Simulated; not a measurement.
# Hf: single points about a listed cell, part 2 of 2

A set of self-consistent runs on Hf under further strains and shifts, swapped elements, other functionals, to map its energy surface near the listed cell.

DFT PBEsol, scalar-relativistic, plane waves, PAW. The steps go on from the part before.

### 6 One element swapped, cell strained: Hf → Zr, first probe

What differs from the listed cell: Zr takes all sites of Hf, and lengths are scaled by 1.000 as a first guess of the size; strain xx, yy, zz, yz, xz, xy = +4.0, +4.0, +4.0, +0.0, +0.0, +0.0 %.

input.yaml

```yaml
crystal:
  lattice:
    - [0.0, 2.3094438, 2.3094438]
    - [2.3094438, 0.0, 2.3094438]
    - [2.3094438, 2.3094438, 0.0]
  atoms:
    - { symbol: Zr, position: [0.0, 0.0, 0.0] }
basis:
  ecutwfc: 420
kpoints:
  mp_grid: { grid: [6, 6, 6] }
hamiltonian:
  xc: pbesol
scf:
  occupations: { method: gaussian, width: 0.1 }
output:
  forces: true
  stress: true
  eigenvalues: true
```

Started as:

```bash
$ dft run input.yaml --threads 1 --pin off --max-ram 1331MiB --backend cpu --events-out ev --progress --plain --runs-dir out
```

The log of the run, cut to the lines that bear on the results:

```text
[...]
SCF converged after 6 iterations
Free energy (F): -4128.528048 eV
[...]
E sigma→0 (E₀):  -4128.520168 eV
Entropy (-TS):   -0.015761 eV (-15.761 meV/atom)
Fermi energy:    12.804971 eV
[...]
--- Forces (eV/Å), atoms counted from 1 ---
  atom   1  Zr    -0.00000000    -0.00000000     0.00000000
[...]
--- Stress (GPa, compression-positive) ---
       -8.072905       0.000000      -0.000000
        0.000000      -8.072905       0.000000
       -0.000000       0.000000      -8.072905
  P = ⅓ Tr σ = -8.0729 GPa (-80.729 kbar)
--- Band table (eV; the first three rows and the last of 16) ---
  k-point 0: bands = ["-35.8627", "-13.4721", "-13.4721", "-13.4721", "7.4166", "13.8148", "13.8148", "13.8148", "16.0522", "16.0522"]
[...]
```

It took 1.1 s on 1 thread of an x86-64 CPU, shared host; peak memory 0.29 GiB.

### 7 One element swapped, cell strained: Hf → Zr

input.yaml, as its differences from that of step 6:

```diff
@@ -10,3 +10,3 @@
 kpoints:
-  mp_grid: { grid: [6, 6, 6] }
+  mp_grid: { grid: [16, 16, 16] }
 hamiltonian:
```

Started as:

```bash
$ dft run input.yaml --threads 1 --pin off --max-ram 1331MiB --backend cpu --events-out ev --progress --plain --runs-dir out
```

The log of the run, cut to the lines that bear on the results:

```text
Warning: RAYON_NUM_THREADS=1 ignored (pool sized by the plan → 1); use --threads N
[...]
Pseudopotentials: kind: paw
Pseudopotential: Zr, paw, valence charge 12, recommended cutoff 420 eV (normal), Zr.paw
Functional definition: PBEsol
[...]
Crystal: 1 atoms, lattice volume = 24.635 Å³
Basis set: ecut = 420 eV, 531 PW (Γ), exchange–correlation on 48×48×48 points (8 copies of the dense FFT grid, shifted against one another)
Bands: 10, of which v1, the nominal top of the filled ones, is band 6 counted from 1 (5 counted from 0)
Symmetry: 48 space group operations
Space group: Fm-3m (ITA 225), of the structure as read, at distance tolerance 2.9e-5 Å
k-points: 145 of 4096
[...]
SCF iter   1: F=—  HF=-4128.539744 eV  |F-HF|=—  |Δ(HF+E_count)|=         —  Δρ=2.24e-3  dr2=4.73e-4  ethr=1.77e-3  ⟨swp⟩=5.0  Hψ=8109  notcnv=0
[...]
SCF iter   6: F=-4128.539434 eV  HF=-4128.539434 eV  |F-HF|=2.21e-9  |Δ(HF+E_count)|=   2.56e-8  Δρ=8.54e-6  dr2=6.59e-9  ethr=7.73e-10  ⟨swp⟩=2.6  Hψ=4584  notcnv=0
[...]
SCF converged after 6 iterations
Free energy (F): -4128.539434 eV
[...]
E sigma→0 (E₀):  -4128.534296 eV
Entropy (-TS):   -0.010277 eV (-10.277 meV/atom)
Fermi energy:    12.871390 eV
[...]
--- Forces (eV/Å), atoms counted from 1 ---
  atom   1  Zr    -0.00000000    -0.00000000    -0.00000000
[...]
--- Stress (GPa, compression-positive) ---
       -8.304604       0.000000      -0.000000
        0.000000      -8.304604       0.000000
        0.000000       0.000000      -8.304604
  P = ⅓ Tr σ = -8.3046 GPa (-83.046 kbar)
--- Band table (eV; the first three rows and the last of 145) ---
  k-point 0: bands = ["-35.8407", "-13.4513", "-13.4513", "-13.4513", "7.4175", "13.8299", "13.8299", "13.8299", "16.0645", "16.0645"]
[...]
```

Wall time 3.9 s (1 thread of an x86-64 CPU, shared host); peak memory 0.34 GiB.

### 8 Variant: starting moments, spin_polarized true, ecutwfc left out

input.yaml, as its differences from that of step 7:

```diff
@@ -6,5 +6,3 @@
   atoms:
-    - { symbol: Zr, position: [0.0, 0.0, 0.0] }
-basis:
-  ecutwfc: 420
+    - { symbol: Zr, position: [0.0, 0.0, 0.0], spin: 3.0 }
 kpoints:
@@ -17,3 +15,5 @@
   forces: true
+  eigenvalues: true
   stress: true
-  eigenvalues: true
+magnetization:
+  spin_polarized: true
```

Started as:

```bash
$ dft run input.yaml --threads 1 --pin off --max-ram 1331MiB --backend cpu --events-out ev --progress --plain --runs-dir out
```

The log of the run, cut to the lines that bear on the results:

```text
Warning: where an SCF of this run starts from atoms to list the orders of its open shells, Zr (site 0, from 0) starts with 2.00 μB on its 4d shell, in the place of the 3.00 μB that the deck gives it: its open shells can hold no more by Hund's first rule. To start from spheres of the given [...]
Warning: RAYON_NUM_THREADS=1 ignored (pool sized by the plan → 1); use --threads N
[...]
Pseudopotentials: kind: paw
Pseudopotential: Zr, paw, valence charge 12, recommended cutoff 420 eV (normal), Zr.paw
Functional definition: PBEsol
[...]
Crystal: 1 atoms, lattice volume = 24.635 Å³
Basis set: ecut = 420 eV, 531 PW (Γ), exchange–correlation on 48×48×48 points (8 copies of the dense FFT grid, shifted against one another)
Bands: 12, of which v1, the nominal top of the filled ones, is band 6 counted from 1 (5 counted from 0)
Symmetry: 48 space group operations
Space group: Fm-3m (ITA 225), of the structure as read, at distance tolerance 2.9e-5 Å
Magnetic group: BNS 225.116 (UNI 1618), of the structure as read, at distance tolerance 2.9e-5 Å
k-points: 145 of 4096
[...]
Starting moments: Σ|m| = 3 μB on 1 of 1 site
[...]
WARN: the starting moments were not kept: the SCF closed with an absolute magnetisation of 7.4e-6 μB, where they sum to 3 μB in size (1 site). That is at most 0.1 of that sum. Measured as dr2_m measures the in/out step, that magnetisation stands 6.5e-12 eV from none, at or under the [...]
SCF converged after 10 iterations
Magnetization: 0.0000 μB (6.0000 up, 6.0000 down)
Absolute magnetization: 0.0000 μB (∫|ρ↑−ρ↓|, with the PAW one-centre terms)
Spin contamination: 0.0000 ħ² per cell (⟨S²⟩ above its minimum at these occupations)
Per-site moments (μB) at R_I (Å): [(4.93596107002972e-6, 1.3472442816931138)]
Free energy (F): -4128.539434 eV
[...]
E sigma→0 (E₀):  -4128.534296 eV
Entropy (-TS):   -0.010277 eV (-10.277 meV/atom)
Fermi energy:    12.871375 eV
[...]
--- Forces (eV/Å), atoms counted from 1 ---
  atom   1  Zr    -0.00000000     0.00000000    -0.00000000
[...]
--- Stress (GPa, compression-positive) ---
       -8.304651       0.000000      -0.000000
       -0.000000      -8.304651       0.000000
       -0.000000       0.000000      -8.304651
  P = ⅓ Tr σ = -8.3047 GPa (-83.047 kbar)
--- Band table (eV; the first three rows and the last of 290) ---
  k-point 0 ↑: bands = ["-35.8407", "-13.4513", "-13.4513", "-13.4513", "7.4175", "13.8299", "13.8299", "13.8299", "16.0645", "16.0645", "23.2496", "27.1505"]
[...]
```

Run time: 13 s. Hardware: 1 thread of an x86-64 CPU, shared host; peak memory 0.4 GiB.

| run | ending | energy change | pressure (GPa) | gap (eV) | force (eV/Å) | cycles | time |
| --- | --- | --- | --- | --- | --- | --- | --- |
| step 7 | converged | 0 | -8.3 | 0.00 | 0.00 | 6 | 3.9 s |
| variant | converged | 0.0 meV/atom | -8.3 | 0.00 | 0.00 | 10 | 13 s |

With the changed spin polarisation the energy stays within 0.5 meV/atom: no moment survives, so both runs end on the same non-magnetic state.

### 9 A distortion that keeps the symmetry

What differs from the listed cell: strain xx, yy, zz, yz, xz, xy = -1.4, -1.4, -1.4, +0.0, +0.0, +0.0 %.

input.yaml

```yaml
crystal:
  lattice:
    - [0.0, 2.1885648, 2.1885648]
    - [2.1885648, 0.0, 2.1885648]
    - [2.1885648, 2.1885648, 0.0]
  atoms:
    - { symbol: Hf, position: [0.0, 0.0, 0.0] }
basis:
  ecutwfc: 420
kpoints:
  mp_grid: { grid: [16, 16, 16] }
hamiltonian:
  xc: pbesol
scf:
  occupations: { method: gaussian, width: 0.1 }
output:
  forces: true
  stress: true
  eigenvalues: true
  populations: true
```

Started as:

```bash
$ dft run input.yaml --threads 1 --pin off --max-ram 1331MiB --backend cpu --events-out ev --progress --plain --runs-dir out
```

The log of the run, cut to the lines that bear on the results:

```text
Warning: RAYON_NUM_THREADS=1 ignored (pool sized by the plan → 1); use --threads N
[...]
Pseudopotentials: kind: paw
Pseudopotential: Hf, paw, valence charge 26, recommended cutoff 420 eV (normal), Hf.paw
Functional definition: PBEsol
[...]
Crystal: 1 atoms, lattice volume = 20.966 Å³
Basis set: ecut = 420 eV, 411 PW (Γ), exchange–correlation on 48×48×48 points (8 copies of the dense FFT grid, shifted against one another)
Bands: 17, of which v1, the nominal top of the filled ones, is band 13 counted from 1 (12 counted from 0)
Symmetry: 48 space group operations
Space group: Fm-3m (ITA 225), of the structure as read, at distance tolerance 2.8e-5 Å
k-points: 145 of 4096
[...]
SCF iter   1: F=—  HF=-15597.952743 eV  |F-HF|=—  |Δ(HF+E_count)|=         —  Δρ=2.70e-3  dr2=6.82e-4  ethr=1.77e-3  ⟨swp⟩=4.9  Hψ=10311  notcnv=0
[...]
SCF iter   6: F=-15597.952871 eV  HF=-15597.952871 eV  |F-HF|=2.90e-9  |Δ(HF+E_count)|=   1.95e-8  Δρ=6.66e-6  dr2=4.52e-9  ethr=1.27e-10  ⟨swp⟩=3.0  Hψ=7943  notcnv=0
[...]
SCF converged after 6 iterations
Free energy (F): -15597.952871 eV
[...]
E sigma→0 (E₀):  -15597.948634 eV
Entropy (-TS):   -0.008474 eV (-8.474 meV/atom)
Fermi energy:    21.026414 eV
[...]
--- Forces (eV/Å), atoms counted from 1 ---
  atom   1  Hf    -0.00000000    -0.00000000    -0.00000000
[...]
--- Stress (GPa, compression-positive) ---
        3.118212      -0.000000      -0.000000
        0.000000       3.118212      -0.000000
        0.000000       0.000000       3.118212
  P = ⅓ Tr σ = 3.1182 GPa (31.182 kbar)
--- Band table (eV; the first three rows and the last of 145) ---
  k-point 0: bands = ["-40.5122", "-8.7174", "-8.7174", "-8.7174", "9.5217", "9.5522", "9.5522", "9.5522", "9.6399", "9.6399", "9.6399", "13.5955", "22.4183", "22.4183", "22.4183", "25.4412", "25.4412"]
[...]
--- Löwdin populations: 1 site ---
  site symbol       q [e]
     0     Hf     25.9378
  spilling = 0.002391 (of n_electrons = 26.000000)
```

Run time: 5.6 s. Hardware: 1 thread of an x86-64 CPU, shared host; peak memory 0.35 GiB.

Site by site:

| atom | Löwdin electrons |
| --- | --- |
| Hf1 | 25.94 |

### 10 Results

The summary covers parts 1 to 2.

```
step                                                case  energy (meV/atom)  pressure (GPa)  largest force (eV/Å)  gap on the mesh (eV)
   2        another functional, on a distorted cell: LDA                n/a           -11.3                  0.00                  0.00
   5  substitution of an element, cell strained: Hf → Pt                n/a            40.6                  0.00                  0.00
   7         one element swapped, cell strained: Hf → Zr                n/a            -8.3                  0.00                  0.00
   9                a distortion that keeps the symmetry               +0.0             3.1                  0.00                  0.00
```

Energies are counted from step 9, with the smearing taken to zero. Other atoms or functionals have another zero of energy (n/a). A gap of 0.00 means none on the mesh at this level.

**Reading.** Spin-orbit coupling is left out for Hf, Pt.
